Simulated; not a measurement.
# NbN (P-6m2): one cell, many starting occupations (series 2), part 2 of 2

Task: map the metastable states of NbN (P-6m2) by varying the start. Cell and atoms stay fixed.

DFT PBEsol+U (U_eff = 3 eV on Nb d), plane waves, PAW.

### 5 Random orbitals: fully mixed, one electron more

Input file input.yaml:

```yaml
crystal:
  lattice:
    - [2.93999649, 0.0, 0.0]
    - [-1.46999825, 2.54611165, 0.0]
    - [0.0, 0.0, 2.7899986]
  atoms:
    - { symbol: Nb, position: [0.0, 0.0, 0.5], spin: 3.0, spin_axis: [0.57735, 0.57735, 0.57735] }
    - { symbol: "N", position: [0.6666666667, 0.3333333333, 0.0] }
basis:
  ecutwfc: 420
  ecutrho_ratio: 4
kpoints:
  mp_grid: { grid: [7, 7, 7] }
hamiltonian:
  xc: pbesol
  hubbard:
    sites:
      - { site: 0, l: d, u_eff: 3.0, starting_ns: [{ occupation_matrix: s0 }] }
    occupation_matrices:
      s0:
        spinor_matrix:
          - [[0.47905, 0.0], [-0.10687, -0.0683], [0.16157, -0.01716], [-0.27247, 0.11938], [-0.03272, 0.03414], [0.16802, -0.16802], [-0.06411, 0.01412], [0.05286, -0.06542], [-0.05604, 0.14343], [0.00052, 0.02447]]
          - [[-0.10687, 0.0683], [0.48337, 0.0], [-0.02636, -0.13017], [-0.02672, 0.0029], [-0.2996, 0.09086], [-0.01412, 0.06411], [0.1696, -0.1696], [-0.0573, -0.038], [-0.00872, 0.01084], [-0.0764, 0.14292]]
          - [[0.16157, 0.01716], [-0.02636, 0.13017], [0.61725, 0.0], [0.13574, -0.10466], [-0.05843, 0.11808], [0.06542, -0.05286], [0.038, 0.0573], [0.21861, -0.21861], [0.01138, -0.08799], [0.02184, 0.06461]]
          - [[-0.27247, -0.11938], [-0.02672, -0.0029], [0.13574, 0.10466], [0.40729, 0.0], [0.04584, 0.13958], [-0.14343, 0.05604], [-0.01084, 0.00872], [0.08799, -0.01138], [0.14176, -0.14176], [0.06787, 0.03431]]
          - [[-0.03272, -0.03414], [-0.2996, -0.09086], [-0.05843, -0.11808], [0.04584, -0.13958], [0.36077, 0.0], [-0.02447, -0.00052], [-0.14292, 0.0764], [-0.06461, -0.02184], [-0.03431, -0.06787], [0.12473, -0.12473]]
          - [[0.16802, 0.16802], [-0.01412, -0.06411], [0.06542, 0.05286], [-0.14343, -0.05604], [-0.02447, 0.00052], [0.143, 0.0], [-0.02863, -0.0183], [0.04329, -0.0046], [-0.07301, 0.03199], [-0.00877, 0.00915]]
          - [[-0.06411, -0.01412], [0.1696, 0.1696], [0.038, -0.0573], [-0.01084, -0.00872], [-0.14292, -0.0764], [-0.02863, 0.0183], [0.14416, 0.0], [-0.00706, -0.03488], [-0.00716, 0.00078], [-0.08028, 0.02435]]
          - [[0.05286, 0.06542], [-0.0573, 0.038], [0.21861, 0.21861], [0.08799, 0.01138], [-0.06461, 0.02184], [0.04329, 0.0046], [-0.00706, 0.03488], [0.18003, 0.0], [0.03637, -0.02804], [-0.01566, 0.03164]]
          - [[-0.05604, -0.14343], [-0.00872, -0.01084], [0.01138, 0.08799], [0.14176, 0.14176], [-0.03431, 0.06787], [-0.07301, -0.03199], [-0.00716, -0.00078], [0.03637, 0.02804], [0.12377, 0.0], [0.01228, 0.0374]]
          - [[0.00052, -0.02447], [-0.0764, -0.14292], [0.02184, -0.06461], [0.06787, -0.03431], [0.12473, 0.12473], [-0.00877, -0.00915], [-0.08028, -0.02435], [-0.01566, -0.03164], [0.01228, -0.0374], [0.11131, 0.0]]
    ns_hold: { iters: 12 }
scf:
  occupations: { method: gaussian, width: 0.05 }
  lower_state_search: "off"
  max_iter: 150
output:
  forces: true
  stress: true
  eigenvalues: true
  populations: true
  hubbard: { sites: [{ site: 0, l: d }] }
magnetization:
  noncollinear: true
  spin_orbit: true
```

The typed matrices are held for 12 cycles. This run includes spin–orbit coupling.

Run with:

```sh
> dft run input.yaml --threads 2 --pin off --max-ram 3072MiB --backend cpu --events-out ev --progress --plain --runs-dir out
```

The program printed, shortened:

```text
Warning: output.stress: scf.convergence.dr2_threshold = 1e-7 eV (the SCF's general default) is looser than the 2e-10 eV advised for a printed stress (1e-10 eV for each atom of the cell: 2). What an SCF threshold leaves in a stress goes as its square root, and in the free energy as the [...]
Warning: RAYON_NUM_THREADS=2 ignored (pool sized by the plan → 2); use --threads N
Nb: projections on atomic orbitals take those of the free atom [Ar 3d10] 4s2 4p6 4d4 5s1, of charge +0.00 (hamiltonian.pseudopotentials.projection_atoms); the dataset's partial waves leave at most 2.8e-8 of an orbital's norm unspanned inside its sphere
N: projections on atomic orbitals take those of the free atom [He] 2s2 2p3, of charge +0.00 (hamiltonian.pseudopotentials.projection_atoms); the dataset's partial waves leave at most 3.0e-12 of an orbital's norm unspanned inside its sphere
[...]
Pseudopotentials: kind: paw_fr
Pseudopotential: Nb, paw_fr, valence charge 13, recommended cutoff 420 eV (normal), Nb.paw#standard-fr
Pseudopotential: N, paw_fr, valence charge 5, recommended cutoff 420 eV (normal), N.paw#standard-fr
Functional definition: PBEsol
[...]
Crystal: 2 atoms, lattice volume = 20.885 Å³
[...]
WARN: the starting moments were not kept: the SCF closed with an absolute magnetisation of 1.9e-6 μB, where they sum to 3 μB in size (1 site). That is at most 0.1 of that sum. Measured as dr2_m measures the in/out step, that magnetisation stands 9.1e-13 eV from none, at or under the [...]
WARN: hamiltonian.hubbard: on 1 of 1 specified blocks the occupation matrix of this SCF's result fails the test of the specified filling. At site 0 (sites count from 0 in the list of atoms of the cell that this SCF solves) the least filled combination of the orbitals specified full has [...]
--- Specified on-site occupations, and those of the state reported ---
  electrons in the specified blocks: 3.0500 specified, 3.9220 found
  site 0 (l=d): largest change of an orbital's occupation 0.6704; electrons 3.0500 specified, 3.9220 found; spectral distance 1.2066
--- Forces (eV/Å), atoms counted from 1 ---
  atom   1  Nb    -0.00000007    -0.00000027     0.00000027
  atom   2  N      0.00000040    -0.00000004    -0.00000133
[...]
--- Stress (GPa, compression-positive) ---
        5.056737      -0.000001      -0.000001
       -0.000001       5.056744      -0.000002
       -0.000001      -0.000002      21.597250
  P = ⅓ Tr σ = 10.5702 GPa (105.702 kbar)
--- Band table (eV; the first three rows and the last of 343) ---
[... band rows left out ...]
[...]
Occupation matrices written to <dir>
--- Löwdin populations: 2 sites ---
  site symbol       q [e]
     0     Nb     12.3215
     1      N      5.6009
  spilling = 0.004309 (of n_electrons = 18.000000)
--- Occupation matrices: 1 shell (run DFT+U table (all-electron-ortho-atomic); ε = 2.03e-4) ---
  Nb0 d_4D: site group D3h (-6m2)
  Nb0 d_4D spinor Tr n = 3.9220  λ = 0.285 0.285 0.287 0.287 0.421 0.421 0.441 0.441 0.526 0.526  [2× yz 0.50 E3/2(1.00) | 2× xz 0.50 E1/2(1.00) | 2× xy 0.50 E5/2(1.00) | 2× x2-y2 0.50 E3/2(1.00) | 2× z2 1.00 E1/2(1.00)]
  specified occupation → Nb0 d_4D spinor: matrix, ‖Δ‖_F = 1.4529, Tr Δ = -0.8720, displaced = 2.2087, d_λ = 1.2066; orbital distance = 1.9173
  Tr n, λ and their labels are of the run-group-symmetrised matrices; stabiliser: 24 of 24 elements of G0×{1,Θ} (closed), max defect 1.8e-6 at τ = 4.3e-5
```

Run time: 63 s. Hardware: 2 threads of Intel Xeon Platinum 8488C (Sapphire Rapids), shared host; peak memory 0.96 GiB.

Result: no gap, pressure 10.6 GPa, no moment over 0.05 μB in any sphere, largest force component 0.00 eV/Å, 1 symmetry operation imposed. The program reports that the typed filling wasn't kept.

The shells' filling, with natural orbitals sorted by occupation:

```
         shell     channel  electrons  over 0.8  0.2 to 0.8  under 0.2
Nb 4d (atom 1)  both spins       3.92         0          10          0
```

### 6 Random orbitals: drawn by pairs, first filling

Input file input.yaml:

```yaml
crystal:
  lattice:
    - [2.93999649, 0.0, 0.0]
    - [-1.46999825, 2.54611165, 0.0]
    - [0.0, 0.0, 2.7899986]
  atoms:
    - { symbol: Nb, position: [0.0, 0.0, 0.5], spin: 2.0, spin_axis: [0.57735, 0.57735, 0.57735] }
    - { symbol: "N", position: [0.6666666667, 0.3333333333, 0.0] }
basis:
  ecutwfc: 420
  ecutrho_ratio: 4
kpoints:
  mp_grid: { grid: [7, 7, 7] }
hamiltonian:
  xc: pbesol
  hubbard:
    sites:
      - { site: 0, l: d, u_eff: 3.0, starting_ns: [{ occupation_matrix: s0 }] }
    occupation_matrices:
      s0:
        spinor_matrix:
          - [[0.39462, 0.0], [0.37462, 0.0], [0.0, 0.0], [0.0, 0.0], [0.0, 0.0], [0.13712, -0.13712], [0.13712, -0.13712], [0.0, 0.0], [0.0, 0.0], [0.0, 0.0]]
          - [[0.37462, 0.0], [0.39462, 0.0], [0.0, 0.0], [0.0, 0.0], [0.0, 0.0], [0.13712, -0.13712], [0.13712, -0.13712], [0.0, 0.0], [0.0, 0.0], [0.0, 0.0]]
          - [[0.0, 0.0], [0.0, 0.0], [0.02, 0.0], [0.0, 0.0], [0.0, 0.0], [0.0, 0.0], [0.0, 0.0], [0.0, 0.0], [0.0, 0.0], [0.0, 0.0]]
          - [[0.0, 0.0], [0.0, 0.0], [0.0, 0.0], [0.02, 0.0], [0.0, 0.0], [0.0, 0.0], [0.0, 0.0], [0.0, 0.0], [0.0, 0.0], [0.0, 0.0]]
          - [[0.0, 0.0], [0.0, 0.0], [0.0, 0.0], [0.0, 0.0], [0.76924, 0.0], [0.0, 0.0], [0.0, 0.0], [0.0, 0.0], [0.0, 0.0], [0.27424, -0.27424]]
          - [[0.13712, 0.13712], [0.13712, 0.13712], [0.0, 0.0], [0.0, 0.0], [0.0, 0.0], [0.12038, 0.0], [0.10038, 0.0], [0.0, 0.0], [0.0, 0.0], [0.0, 0.0]]
          - [[0.13712, 0.13712], [0.13712, 0.13712], [0.0, 0.0], [0.0, 0.0], [0.0, 0.0], [0.10038, 0.0], [0.12038, 0.0], [0.0, 0.0], [0.0, 0.0], [0.0, 0.0]]
          - [[0.0, 0.0], [0.0, 0.0], [0.0, 0.0], [0.0, 0.0], [0.0, 0.0], [0.0, 0.0], [0.0, 0.0], [0.02, 0.0], [0.0, 0.0], [0.0, 0.0]]
          - [[0.0, 0.0], [0.0, 0.0], [0.0, 0.0], [0.0, 0.0], [0.0, 0.0], [0.0, 0.0], [0.0, 0.0], [0.0, 0.0], [0.02, 0.0], [0.0, 0.0]]
          - [[0.0, 0.0], [0.0, 0.0], [0.0, 0.0], [0.0, 0.0], [0.27424, 0.27424], [0.0, 0.0], [0.0, 0.0], [0.0, 0.0], [0.0, 0.0], [0.22076, 0.0]]
    ns_hold: { iters: 12 }
scf:
  occupations: { method: gaussian, width: 0.05 }
  lower_state_search: "off"
  max_iter: 150
output:
  forces: true
  stress: true
  eigenvalues: true
  populations: true
  hubbard: { sites: [{ site: 0, l: d }] }
magnetization:
  noncollinear: true
  spin_orbit: true
```

The typed matrices are held for 12 cycles. This run includes spin–orbit coupling.

Run with:

```sh
> dft run input.yaml --threads 2 --pin off --max-ram 3072MiB --backend cpu --events-out ev --progress --plain --runs-dir out
```

The program printed, shortened:

```text
Warning: output.stress: scf.convergence.dr2_threshold = 1e-7 eV (the SCF's general default) is looser than the 2e-10 eV advised for a printed stress (1e-10 eV for each atom of the cell: 2). What an SCF threshold leaves in a stress goes as its square root, and in the free energy as the [...]
Warning: RAYON_NUM_THREADS=2 ignored (pool sized by the plan → 2); use --threads N
Nb: projections on atomic orbitals take those of the free atom [Ar 3d10] 4s2 4p6 4d4 5s1, of charge +0.00 (hamiltonian.pseudopotentials.projection_atoms); the dataset's partial waves leave at most 2.8e-8 of an orbital's norm unspanned inside its sphere
N: projections on atomic orbitals take those of the free atom [He] 2s2 2p3, of charge +0.00 (hamiltonian.pseudopotentials.projection_atoms); the dataset's partial waves leave at most 3.0e-12 of an orbital's norm unspanned inside its sphere
[...]
[... 4 set-up lines as earlier in the session ...]
[...]
Crystal: 2 atoms, lattice volume = 20.885 Å³
[...]
WARN: the starting moments were not kept: the SCF closed with an absolute magnetisation of 4.8e-6 μB, where they sum to 2 μB in size (1 site). That is at most 0.1 of that sum. Measured as dr2_m measures the in/out step, that magnetisation stands 6.0e-12 eV from none, at or under the [...]
WARN: hamiltonian.hubbard: on 1 of 1 specified blocks the occupation matrix of this SCF's result fails the test of the specified filling. At site 0 (sites count from 0 in the list of atoms of the cell that this SCF solves) the least filled combination of the orbitals specified full has [...]
--- Specified on-site occupations, and those of the state reported ---
  electrons in the specified blocks: 2.1000 specified, 3.9220 found
  site 0 (l=d): largest change of an orbital's occupation 0.5788; electrons 2.1000 specified, 3.9220 found; spectral distance 1.1634
--- Forces (eV/Å), atoms counted from 1 ---
  atom   1  Nb    -0.00000004     0.00000084    -0.00000001
  atom   2  N     -0.00000005     0.00000066     0.00000005
[...]
--- Stress (GPa, compression-positive) ---
        5.056719       0.000000       0.000001
        0.000000       5.056729       0.000000
        0.000001       0.000000      21.597232
  P = ⅓ Tr σ = 10.5702 GPa (105.702 kbar)
--- Band table (eV; the first three rows and the last of 343) ---
[... band rows left out ...]
[...]
Occupation matrices written to <dir>
--- Löwdin populations: 2 sites ---
  site symbol       q [e]
     0     Nb     12.3215
     1      N      5.6009
  spilling = 0.004309 (of n_electrons = 18.000000)
--- Occupation matrices: 1 shell (run DFT+U table (all-electron-ortho-atomic); ε = 5.96e-4) ---
  Nb0 d_4D: site group D3h (-6m2)
  Nb0 d_4D spinor Tr n = 3.9220  λ = 0.285 0.285 0.287 0.287 0.421 0.421 0.441 0.441 0.526 0.526  [2× xz 0.50 E3/2(1.00) | 2× yz 0.50 E1/2(1.00) | 2× xy 0.50 E5/2(1.00) | 2× x2-y2 0.50 E3/2(1.00) | 2× z2 1.00 E1/2(1.00)]
  specified occupation → Nb0 d_4D spinor: matrix, ‖Δ‖_F = 1.3277, Tr Δ = -1.8220, displaced = 2.0287, d_λ = 1.1634; orbital distance = 1.7322
  Tr n, λ and their labels are of the run-group-symmetrised matrices; stabiliser: 24 of 24 elements of G0×{1,Θ} (closed), max defect 5.0e-6 at τ = 1.3e-4
```

Run time: 67 s. Hardware: 2 threads of Intel Xeon Platinum 8488C (Sapphire Rapids), shared host; peak memory 0.96 GiB.

Result: no gap, pressure 10.6 GPa, no moment over 0.05 μB in any sphere, largest force component 0.00 eV/Å, 1 symmetry operation imposed. The program reports that the typed filling wasn't kept.

The shells' filling, with natural orbitals sorted by occupation:

```csv
shell,channel,electrons,over 0.8,0.2 to 0.8,under 0.2
Nb 4d (atom 1),both spins,3.92,0,10,0
```

### 7 All runs side by side

This closing draws on all 2 parts.

Energies count from the lowest free state with spin–orbit coupling and have the smearing extrapolated to zero.

| start | energy (meV/atom) | gap (eV) | pressure (GPa) | largest moment (μB) | SCF cycles | time |
| --- | --- | --- | --- | --- | --- | --- |
| random orbitals: single harmonics, second filling | 0.0 | metal | 10.6 | 0.00 | 30 | 70 s |
| random orbitals: fully mixed, one electron more | 0.0 | metal | 10.6 | 0.00 | 29 | 63 s |
| from atoms, symmetry kept, no search (earlier series) | 0.0 | metal | 10.6 | 0.00 | 17 | 42 s |
| random orbitals: single harmonics, first filling | 0.0 | metal | 10.6 | 0.00 | 19 | 44 s |
| random orbitals: drawn by pairs, first filling | 0.0 | metal | 10.6 | 0.00 | 29 | 67 s |
| random orbitals: fully mixed, first filling | 0.0 | metal | 10.6 | 0.00 | 29 | 67 s |

The 6 free runs with spin–orbit coupling end within about 1 meV/atom of each other. The lowest state found need not be the ground state, and the geometry wasn't relaxed for any of them.
